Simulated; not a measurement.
# MnPd (Pm-3m): a series of runs

One crystal, MnPd, is run at these levels: PBE; tasks: single point.

Everything below comes from runs of the program. Logs are shortened: lines on timing, memory, paths and dates and some standing lists are left out, and cuts for length are marked.

### Step 1. The structure

It takes space group Pm-3m (No. 221, cubic). The conventional cell has a = 3.110 Å, b = 3.110 Å, c = 3.110 Å, α = 90.00°, β = 90.00°, γ = 90.00°. Around Pd (site symmetry m-3m) lie 8 Mn at 2.69 Å. Mn (site symmetry m-3m) is surrounded by 8 Pd at 2.69 Å.

The cell comes from a database or a generator and needn't be the stable form of this composition.

### Step 2. Single point, PBE, collinear spin, ferromagnetic start

Contents of input.yaml:

```yaml
crystal:
  lattice:
    - [3.11012508, 0.0, 0.0]
    - [0.0, 3.11012508, 0.0]
    - [0.0, 0.0, 3.11012508]
  atoms:
    - { symbol: Pd, position: [0.5, 0.5, 0.5] }
    - { symbol: Mn, position: [0.0, 0.0, 0.0], spin: 4.0 }
hamiltonian:
  xc: pbe
  pseudopotentials: { kind: paw }
magnetization:
  spin_polarized: true
kpoints:
  mp_grid: { grid: [9, 9, 9] }
scf:
  occupations: { method: gaussian, width: 0.016 }
output:
  forces: true
  stress: true
  eigenvalues: true
  write_density: true
  write_potential: true
  elf: true
  volumetric_format: npy
```

Potentials or basis: built-in PAW.

Command:

```console
dft run input.yaml --threads 2 --pin off --max-ram 5632MiB --backend cpu --events-out ev --progress --plain --runs-dir out
```

Log:

```text
Warning: RAYON_NUM_THREADS=2 ignored (pool sized by the plan → 2); use --threads N
Engine: dft, aarch64-unknown-linux-gnu
Pseudopotentials: kind: paw
Pseudopotential: Pd, paw, valence charge 18, recommended cutoff 420 eV (normal), Pd.paw
Pseudopotential: Mn, paw, valence charge 15, recommended cutoff 420 eV (normal), Mn.paw
Functional definition: PBE
  parameter kappa = 0.804
  parameter beta = 0.06672455060314922
  exchange = pbe_x(kappa = kappa, mu = beta*pi^2/3)
  correlation = pbe_c(beta = beta)
Crystal: 2 atoms, lattice volume = 30.084 Å³
Basis set: ecut = 420 eV, 619 PW (Γ), exchange–correlation on 48×48×48 points (8 copies of the dense FFT grid, shifted against one another)
Bands: 23, of which v1, the nominal top of the filled ones, is band 17 counted from 1 (16 counted from 0)
Symmetry: 48 space group operations
Space group: Pm-3m (ITA 221), of the structure as read, at distance tolerance 3.1e-5 Å
Magnetic group: BNS 221.92 (UNI 1594), of the structure as read, at distance tolerance 3.1e-5 Å
k-points: 35 of 729
Non-local potential: Pd, projectors of the file, l = 0: 2, l = 1: 2, l = 2: 2, l = 3: 1
Non-local potential: Mn, projectors of the file, l = 0: 3, l = 1: 2, l = 2: 3, l = 3: 1
PAW form: soft (Blöchl's): semilocal exchange-correlation on the pseudo side does not see the compensation charge
PAW one-centre angular grid: Pd, 590 points (default); XC on 64 Gauss nodes
PAW one-centre angular grid: Mn, 590 points (default); XC on 64 Gauss nodes
Initial density: superposition of atomic densities (chi_scale 0.1, normalization cell)
Starting moments: Σ|m| = 4 μB on 1 of 2 sites
Initial wavefunctions: pseudopotential atomic-orbital guess
Functional: x = pbe(κ = 0.804, μ = 0.2195149727645171), c = pbe(β = 0.06672455060314922)
SCF iter   1: F=—  HF=-10873.747473 eV  |F-HF|=—  |Δ(HF+E_count)|=         —  Δρ=1.36e-1 (↑8.36e-2 ↓1.36e-1)  dr2=1.99e1  dr2_m=3.12e-1  M=4.460 μB ∫|m|=4.475 μB  β_m=0.30  ethr=3.10e-3  ⟨swp⟩=5.3  Hψ=6165  notcnv=0
Mixer restart at iter 1: flushing history
preconditioner: auto → none  [insulator: Δε(μ)=0.020 eV  Ē_g=8.151 eV  σ=0.016 eV  W_gap=0.63  n_scr=6 (ndim 8)  ℏωp=27.9 eV  f_vac=0.000  D(μ)=2.14/eV (n_scr^D=26)  ε∞_Penn≈12.7]
SCF iter   2: F=—  HF=-10873.507824 eV  |F-HF|=—  |Δ(HF+E_count)|=   2.40e-1  Δρ=7.55e-2 (↑7.48e-2 ↓7.55e-2)  dr2=7.76e0  dr2_m=1.01e-2  M=4.298 μB ∫|m|=4.314 μB  β_m=0.25  ethr=3.10e-3  ⟨swp⟩=3.3  Hψ=4113  notcnv=0  defer=79
SCF iter   3: F=—  HF=-10871.918588 eV  |F-HF|=—  |Δ(HF+E_count)|=    1.59e0  Δρ=2.30e-2 (↑1.90e-2 ↓2.30e-2)  dr2=9.91e-2  dr2_m=7.45e-2  M=4.298 μB ∫|m|=4.346 μB  β_m=0.32  ethr=3.10e-3  ⟨swp⟩=3.2  Hψ=3427  notcnv=0  defer=82
SCF iter   4: F=—  HF=-10871.920659 eV  |F-HF|=—  |Δ(HF+E_count)|=   2.07e-3  Δρ=1.71e-2 (↑1.71e-2 ↓1.37e-2)  dr2=7.01e-2  dr2_m=4.47e-2  M=4.325 μB ∫|m|=4.385 μB  β_m=0.59  ethr=3.00e-4  ⟨swp⟩=2.4  Hψ=2895  notcnv=0  defer=81
SCF iter   5: F=—  HF=-10871.982058 eV  |F-HF|=—  |Δ(HF+E_count)|=         —  Δρ=5.77e-3 (↑5.42e-3 ↓5.77e-3)  dr2=3.09e-3  dr2_m=6.79e-3  M=4.299 μB ∫|m|=4.375 μB  β_m=0.59  ethr=2.12e-4  ⟨swp⟩=2.5  Hψ=2473  notcnv=0  defer=81
Mixer restart at iter 5: flushing history
SCF iter   6: F=—  HF=-10871.992265 eV  |F-HF|=—  |Δ(HF+E_count)|=   1.02e-2  Δρ=4.43e-3 (↑4.43e-3 ↓2.51e-3)  dr2=5.95e-3  dr2_m=2.01e-3  M=4.299 μB ∫|m|=4.384 μB  β_m=0.79  ethr=9.36e-6  ⟨swp⟩=2.1  Hψ=2637  notcnv=0  defer=81
SCF iter   7: F=—  HF=-10872.002351 eV  |F-HF|=—  |Δ(HF+E_count)|=   1.01e-2  Δρ=4.45e-3 (↑4.45e-3 ↓2.11e-3)  dr2=1.19e-2  dr2_m=4.25e-4  M=4.298 μB ∫|m|=4.386 μB  β_m=0.60  ethr=9.36e-6  ⟨swp⟩=3.0  Hψ=3427  notcnv=0  defer=81
SCF iter   8: F=—  HF=-10871.999301 eV  |F-HF|=—  |Δ(HF+E_count)|=   3.05e-3  Δρ=6.52e-4 (↑5.94e-4 ↓6.52e-4)  dr2=4.30e-5  dr2_m=8.81e-5  M=4.298 μB ∫|m|=4.389 μB  β_m=0.74  ethr=9.36e-6  ⟨swp⟩=2.5  Hψ=3071  notcnv=0  defer=81
SCF iter   9: F=—  HF=-10871.999481 eV  |F-HF|=—  |Δ(HF+E_count)|=   1.80e-4  Δρ=6.56e-4 (↑6.56e-4 ↓2.73e-4)  dr2=1.88e-4  dr2_m=1.38e-5  M=4.298 μB ∫|m|=4.391 μB  β_m=0.74  ethr=1.30e-7  ⟨swp⟩=2.0  Hψ=3202  notcnv=0  defer=79
SCF iter  10: F=—  HF=-10871.999459 eV  |F-HF|=—  |Δ(HF+E_count)|=   2.22e-5  Δρ=1.21e-4 (↑1.21e-4 ↓5.78e-5)  dr2=4.60e-6  dr2_m=1.21e-6  M=4.298 μB ∫|m|=4.391 μB  β_m=0.84  ethr=1.30e-7  ⟨swp⟩=2.0  Hψ=2921  notcnv=0  defer=79
SCF iter  11: F=—  HF=-10871.999460 eV  |F-HF|=—  |Δ(HF+E_count)|=   1.35e-6  Δρ=1.26e-5 (↑1.26e-5 ↓1.19e-5)  dr2=6.08e-8  dr2_m=2.64e-8  M=4.298 μB ∫|m|=4.391 μB  β_m=0.91  ethr=1.39e-8  ⟨swp⟩=2.1  Hψ=2208  notcnv=0  defer=79
SCF iter  12: F=-10871.999460 eV  HF=-10871.999460 eV  |F-HF|=8.88e-9  |Δ(HF+E_count)|=   4.80e-8  Δρ=3.49e-6 (↑1.67e-6 ↓3.49e-6)  dr2=9.86e-9  dr2_m=3.37e-10  M=4.298 μB ∫|m|=4.392 μB  ethr=1.84e-10  ⟨swp⟩=8.5  Hψ=9464  notcnv=0
SCF 1 converged in 12 iterations: F = -10871.999460 eV  dr2 = 9.86e-9
SCF converged after 12 iterations
Magnetization: 4.2977 μB (18.6488 up, 14.3512 down)
Absolute magnetization: 4.3919 μB (∫|ρ↑−ρ↓|, with the PAW one-centre terms)
Spin contamination: 0.0996 ħ² per cell (⟨S²⟩ above its minimum at these occupations)
Per-site moments (μB) at R_I (Å): [(0.31456648816452476, 1.1110470228936828), (3.8698339268712827, 1.1110470228936828)]
Free energy (F): -10871.999460 eV
Harris-Foulkes:  -10871.999460 eV  (|F-HF|=8.88e-9)
Internal energy: -10871.999356 eV  (E = F + TS)
E sigma→0 (E₀):  -10871.999408 eV
Entropy (-TS):   -0.000104 eV (-0.052 meV/atom)
Fermi energy:    17.308279 eV
--- Per-component energies (eV) ---
  E_band       = -399.316367
  E_kinetic    = 814.320598
  E_local      = -3725.947484  (includes V_loc(G=0)·N_el)
  E_nonlocal   = 465.079300
  E_hartree    = 1518.409026
  E_xc         = -281.015371
  E_vxc        = -355.284861  (∫ρ·V_xc dr)
  E_paw        = -5054.399574  (= ΣΔE_a)
  E_vpaw       = -634.301166  (= ΣTr[D̂ρ^β])
  E_aug_tail   = 0.000203  (compensation charges beyond the density's cutoff)
  E_ewald      = -4608.446054
  E_smearing   = -0.000104  (= −TS)
  E_closure    = 0.000000  (closes the sum)
  Σ components = -10871.999460   (vs F -10871.999460, Δ=0.00e0)
--- Forces (eV/Å), atoms counted from 1 ---
  atom   1  Pd     0.00000000     0.00000000     0.00000000
  atom   2  Mn    -0.00000000     0.00000000    -0.00000000
  max |Σ_I F_I| component: 3.67e-29 eV/Å
--- Stress (GPa, compression-positive) ---
        0.706742      -0.000000       0.000000
       -0.000000       0.706742       0.000000
        0.000000       0.000000       0.706742
  P = ⅓ Tr σ = 0.7067 GPa (7.067 kbar)
--- Band table (eV; the first three rows and the last of 70) ---
  k-point 0 ↑: bands = ["-67.5686", "-63.9342", "-33.2903", "-33.2903", "-33.2903", "-32.6400", "-32.6400", "-32.6400", "9.2697", "11.9139", "11.9139", "14.0425", "14.0425", "14.0425", "15.4964", "15.4964", "16.4886", "16.4886", "16.4886", "24.8966", "24.8966", "24.8966", "31.4137"]
  k-point 1 ↑: bands = ["-67.5682", "-63.9340", "-33.2945", "-33.2876", "-33.2876", "-32.6466", "-32.6421", "-32.6421", "9.4913", "12.0079", "12.0307", "14.0378", "14.0378", "14.1092", "15.3856", "15.5394", "16.2800", "16.2800", "16.4098", "23.6723", "25.3607", "25.3607", "31.3417"]
  k-point 2 ↑: bands = ["-67.5672", "-63.9334", "-33.3052", "-33.2805", "-33.2805", "-32.6633", "-32.6474", "-32.6474", "10.1253", "12.2798", "12.3307", "14.0392", "14.0392", "14.3024", "15.0701", "15.6615", "15.7921", "15.7921", "16.1858", "21.3822", "26.6066", "26.6066", "31.1460"]
  k-point 34 ↓: bands = ["-67.2708", "-59.7058", "-33.0263", "-33.0259", "-33.0259", "-28.5509", "-28.5509", "-28.5503", "13.0166", "13.0972", "13.0972", "15.6670", "15.6670", "16.2808", "16.8121", "16.8121", "19.7643", "19.7643", "23.5585", "24.8442", "24.8442", "25.3624", "26.2968"]
```

It took 3.5 s on 2 threads of Arm Neoverse V1, shared host; peak memory 0.33 GiB.

What came out:

| Property | Result |
| --- | --- |
| Free energy | -10871.9995 eV |
| Pressure | 0.7 GPa |
| Band gap on the k mesh | none (metal or under the smearing width) |
| Net moment | 4.30 μB per cell |
| Absolute moment | 4.39 μB per cell |
| Site moments | Pd +0.31; Mn +3.87 μB |

Levels at points of the mesh, in eV from the Fermi level:
Spin up:
| k point | band 16 | band 17 | band 18 | band 19 | band 20 | band 21 | band 22 | band 23 |
| --- | --- | --- | --- | --- | --- | --- | --- | --- |
| (0.00, 0.00, 0.00) | -1.81 | -0.82 | -0.82 | -0.82 | 7.59 | 7.59 | 7.59 | 14.11 |
Spin down:
```tsv
k point	band 10	band 11	band 12	band 13	band 14	band 15	band 16	band 17	band 18	band 19
(0.00, 0.00, 0.00)	-4.64	-4.64	-2.44	-2.44	-2.44	1.19	1.19	2.23	2.23	2.23
```

### Step 3. Single point, PBE, collinear spin, ferromagnetic start

input.yaml, as its differences from that of step 2:

```diff
@@ -16,3 +16,3 @@
 scf:
-  occupations: { method: gaussian, width: 0.016 }
+  occupations: { method: gaussian, width: 0.017 }
 output:
```

Potentials or basis: built-in PAW.

Command:

```console
dft run input.yaml --threads 2 --pin off --max-ram 5632MiB --backend cpu --events-out ev --progress --plain --runs-dir out
```

Run time: 3.5 s. Hardware: 2 threads of Arm Neoverse V1, shared host; peak memory 0.34 GiB.

It converged, with:

- Free energy: -10871.9995 eV
- Pressure: 0.7 GPa
- Band gap on the k mesh: none (metal or under the smearing width)
- Net moment: 4.30 μB per cell
- Absolute moment: 4.39 μB per cell
- Site moments: Pd +0.31; Mn +3.87 μB

Levels at points of the mesh, in eV from the Fermi level:
Spin up:
```
           k point  band 15  band 16  band 17  band 18  band 19  band 20  band 21  band 22  band 23
(0.00, 0.00, 0.00)    -1.81    -1.81    -0.82    -0.82    -0.82     7.59     7.59     7.59    14.11
```
Spin down:
```tsv
k point	band 12	band 13	band 14	band 15	band 16	band 17
(0.00, 0.00, 0.00)	-2.44	-2.44	-2.44	1.19	1.19	2.23
```

(Part 1 of 2 ends here.)
